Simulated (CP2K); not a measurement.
Ti2Pd:

```xyz
3
Lattice="5.4813 0.0000 0.0000 3.7394 4.0077 0.0000 -4.6103 -2.0039 2.1850" Properties=species:S:1:pos:R:3 pbc="T T T"
Pd    0.0000    0.0000    0.0000
Ti    6.0857    2.6451    0.0000
Ti    3.1350    1.3626    0.0000
```

Base run:

* Program: CP2K 2026.2
* Functional: PBEsol
* Potentials or basis: POTENTIAL_UZH Pd GTH-PBE-q18, Ti GTH-PBE-q12; TZVP-MOLOPT-PBE-GTH basis
* Density cutoff: 6803 eV
* k mesh: 12 × 12 × 12
* Occupations: fermi-dirac, width 0.05 eV
* Spin: no spin polarisation

Its results: band gap on the k mesh none (metal or under the smearing width); pressure -2.8 GPa; largest force 0.640 eV/Å.

Task: After a change of settings the same cell gave: band gap on the k mesh none (metal or under the smearing width); pressure -4.3 GPa; largest force 0.642 eV/Å. Which change was it?
A. dispersion from none to D3
B. dispersion from none to D3(BJ)
C. dispersion from none to D3(BJ)+ATM
D. dispersion from none to D4

Result: D.

Dispersion adds attraction, which lowers the pressure at fixed volume and, as a term added to the energy, leaves the levels alone.

Caveats: the potentials were made for another functional, which shifts forces and pressure; the basis of atomic orbitals isn't converged, which shifts pressures, moduli and gaps; pairwise dispersion overbinds metals, which lowers pressure and volume (some runs).

Timing: 5 timed runs behind this (inputs of 3 atoms) took 7 to 8.3 min of wall time each (median 7.8 min), on one thread of Intel Xeon Platinum 8488C (Sapphire Rapids). For example: PBEsol single point, 7 min; PBEsol+D3 single point, 7.8 min; PBEsol+D3(BJ) single point, 7.8 min; PBEsol+D4 single point, 7.9 min. Each time covers all that its run computed. The hosts were shared with other jobs.
